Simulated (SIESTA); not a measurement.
The system is CuO.

```
Cu O
1.0
     2.87950    0.00000    0.00000
     0.03907    2.87928    0.00000
     0.01750    0.01724    5.17634
Cu O
2 2
Cartesian
  0.0195 1.4396 0.0000
  1.4485 0.0086 2.5882
  2.8881 0.0177 3.8817
  0.0479 2.8788 1.2947
```

The cell comes from a database or a generator and needn't be the stable form of this composition.

```yaml
Program: SIESTA 5.4.2
Task: single point
Functional: PBEsol
Potentials_or_basis: PseudoDojo 0.4 standard (PBEsol files)
Basis: DZP (energy shift 0.003 Ry; two zetas on semicore shells)
Grid_cutoff: 800 Ry
Energy_shift: 0.003 Ry
k_mesh: 9 × 9 × 5
Occupations: fermi-dirac, width 0.05 eV
Spin: no spin polarisation
```

On this cell: pressure -0.6 GPa; largest force 0.012 eV/Å; band gap on the k mesh none (metal or under the smearing width).

The same run follows on a disturbed copy (atoms moved at random, drawn with an rms of 0.05 Å):

```xyz
4
Lattice="2.8795 0.0000 0.0000 0.0391 2.8793 0.0000 0.0175 0.0172 5.1763" Properties=species:S:1:pos:R:3 pbc="T T T"
Cu   -0.0177    1.4585   -0.0007
Cu    1.4094    0.0115    2.6013
O     2.8805   -0.0141    3.8669
O     0.0432    2.8597    1.2942
```

What does the disturbed cell give?

The energy (extrapolated to zero smearing) moves by +8.2 meV/atom; pressure -0.2 GPa; largest force 0.701 eV/Å; band gap on the k mesh none (metal or under the smearing width).

Forces on the atoms (eV/Å):
```
Cu   0.116 -0.691 -0.013
Cu   0.556 -0.112 -0.329
O   -0.348  0.421  0.295
O   -0.325  0.380  0.045
```

Stress tensor (GPa, compression positive):
```
 0.66  0.10 -0.09
 0.10 -0.03 -0.26
-0.09 -0.26 -1.34
```

Caveats: short orbitals over semicore shells can move pressures by several GPa; the basis of atomic orbitals isn't converged, which shifts pressures, moduli and gaps; the run has no spin polarisation; semilocal functionals often make such compounds metallic where correlation or magnetic order opens a gap, which also shifts bond lengths.

Cost: of two timed runs behind this (PBEsol single point; inputs of 4 atoms), the shorter took 42 s of wall time and the longer 43 s, on one thread of Intel Xeon 6975P-C (Granite Rapids). Launch command: `siesta < CuO.fdf > CuO.out 2>&1`. The hosts were shared with other jobs.
